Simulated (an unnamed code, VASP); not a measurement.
Given: the input of a run of VASP 6.6.1 on AlP.

INCAR

```
SYSTEM = AlP
PREC     = Accurate       ! precision mode
ENCUT    = 520            ! plane-wave cutoff, eV
EDIFF    = 1E-7           ! SCF threshold, eV
ISMEAR   = -1             ! smearing method
SIGMA    = 0.05           ! smearing width, eV
LREAL    = .FALSE.        ! projectors in reciprocal space
LASPH    = .TRUE.         ! aspherical terms in the spheres
NELM     = 80             ! most SCF steps
ALGO     = Normal         ! electronic algorithm
ISIF     = 2              ! what is computed and relaxed
LWAVE    = .FALSE.        ! write WAVECAR
LCHARG   = .FALSE.        ! write CHGCAR
GGA      = PE             ! functional
NBANDS   = 16             ! bands
```

The input KPOINTS:

```
regular mesh
0
G
  8 8 4
  0 0 0
```

The input POSCAR:

```
AlP
1.0
    3.8634827889      0.0000000000      0.0000000000
   -1.9317413945      3.3458742423      0.0000000000
    0.0000000000      0.0000000000      6.3414431500
P Al
2 2
Direct
    0.6666666667      0.3333333333      0.8749310000
    0.3333333333      0.6666666667      0.3749310000
    0.6666666667      0.3333333333      0.5000690000
    0.3333333333      0.6666666667      0.0000690000
```

Potentials or basis: VASP PAW PBE potentials, release 64 (P, Al).

Run with:

```bash
$ cat potpaw_PBE.64/P/POTCAR potpaw_PBE.64/Al/POTCAR > POTCAR
$ mpirun -np 1 vasp_std > vasp.out
```

Q: Translate it to the unnamed code. Potentials there: unnamed-code PAW.

A: As run (the cutoff follows the program's own potentials):

Contents of input.yaml:

```yaml
crystal:
  lattice:
    - [3.8634827889, 0.0, 0.0]
    - [-1.9317413945, 3.3458742423, 0.0]
    - [0.0, 0.0, 6.34144315]
  atoms:
    - { symbol: P, position: [0.6666666667, 0.3333333333, 0.874931] }
    - { symbol: P, position: [0.3333333333, 0.6666666667, 0.374931] }
    - { symbol: Al, position: [0.6666666667, 0.3333333333, 0.500069] }
    - { symbol: Al, position: [0.3333333333, 0.6666666667, 6.9e-05] }
hamiltonian:
  xc: pbe
  pseudopotentials: { kind: paw }
kpoints:
  mp_grid: { grid: [8, 8, 4] }
scf:
  occupations: { method: fermi_dirac, width: 0.05 }
output:
  forces: true
  stress: true
  eigenvalues: true
```

Potentials or basis: unnamed-code PAW.

Command:

```console
$ dft run input.yaml --threads 2 --pin off --max-ram 5120MiB --backend cpu --events-out ev --progress --plain --runs-dir out
```

Both were run:

|  | VASP | unnamed code | unnamed code less VASP |
| --- | --- | --- | --- |
| gap on the k mesh at the Fermi level (eV) | 1.94 | 1.95 | +0.003 |
| least direct gap on the mesh (eV) | 2.41 | 2.41 | +0.003 |
| pressure (GPa) | 1.5 | 1.6 | +0.10 |

With one functional, cell and mesh, what is left measures potentials, basis and numerics.

A k mesh can miss the band edges. A hybrid or GW would open this gap; PBE tends to underestimate it.

How long it took:

- unnamed code: 2.8 s of wall time on 2 threads of an Intel Xeon at 2.7 GHz, started by `dft run input.yaml --threads 2 --pin off --max-ram 5120MiB --backend cpu --events-out ev --progress --plain --runs-dir out`.

Each time is that of a single run on a shared host, so it is rough. A run may also have computed things that aren't shown. The unnamed code was a development build.
